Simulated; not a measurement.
**CdAs2 under changes of volume**

One of the cells (25.444 Å³/atom); the others are scaled copies at fixed shape and fractional positions:

```xyz
6
Lattice="-4.0191 4.0191 2.3628 4.0191 -4.0191 2.3628 4.0191 4.0191 -2.3628" Properties=species:S:1:pos:R:3 pbc="T T T"
Cd    0.0000    0.0000    0.0000
Cd    0.0000    4.0191    1.1814
As    2.0095    0.4960    1.7721
As    0.4960    2.0095    2.9535
As    2.0095    3.5231   -0.5907
As    3.5231    2.0095    0.5907
```

The cell is a database's computed one.

| Property | Result |
| --- | --- |
| Program | unnamed code |
| Functional | PBE |
| Potentials or basis | built-in PAW |
| Cutoff | 420 eV (not typed: the program's choice for these potentials) |
| k mesh | 7 × 7 × 7 |
| Occupations | fermi-dirac, width 0.05 eV |
| Spin | no spin polarisation |

```tsv
volume (Å³/atom)	energy over the lowest point (meV/atom)	pressure (GPa)	gap on the mesh (eV)	largest force (eV/Å)
23.917	39.18	6.0	0.43	0.690
24.426	22.83	4.4	0.38	0.520
24.935	11.21	3.0	0.33	0.361
25.444	3.82	1.7	0.29	0.213
25.953	?	?	?	?
26.462	0.00	-0.4	0.20	0.053
26.971	2.82	-1.3	0.16	0.173
```

Question: What does the run at 25.953 Å³/atom give?

Answer: Energy over the lowest point 0.21 meV/atom; pressure 0.6 GPa; gap on the mesh 0.24 eV; largest force 0.075 eV/Å.

Worked out: A Birch-Murnaghan fit of order 3 (a polynomial in V^(-2/3)) to the other rows has its minimum at 26.24 Å³/atom with B0 = V·E''(V) = 52 GPa and B' = 4.7 at fixed shape and positions, which overstates the stiffness. It gives 0.22 meV/atom at 25.953 Å³/atom, against the run's 0.21, and -dE/dV = 0.6 GPa, against 0.6. A straight line through the other rows of the gap, of slope -2.24 eV per unit of ln V, gives 0.24 eV, against the run's 0.24.

Energies are extrapolated to zero smearing.

Caveats: odd divisions of the mesh miss points on the zone boundary, where band edges often lie, so the gap on the mesh can be too wide.

A mesh can miss the band edges. Spin-orbit coupling on As, Cd is left out.

Timing: 7 timed runs behind this (PBE single point; inputs of 6 atoms) took 16 to 26 s of wall time each (median 18 s), on 2 threads of Intel Xeon at 2.7 GHz. Launch command: `dft run input.yaml --threads 2 --pin off --max-ram 5120MiB --backend cpu --events-out ev --progress --plain --runs-dir out`. The hosts were shared, and the program was a development build.
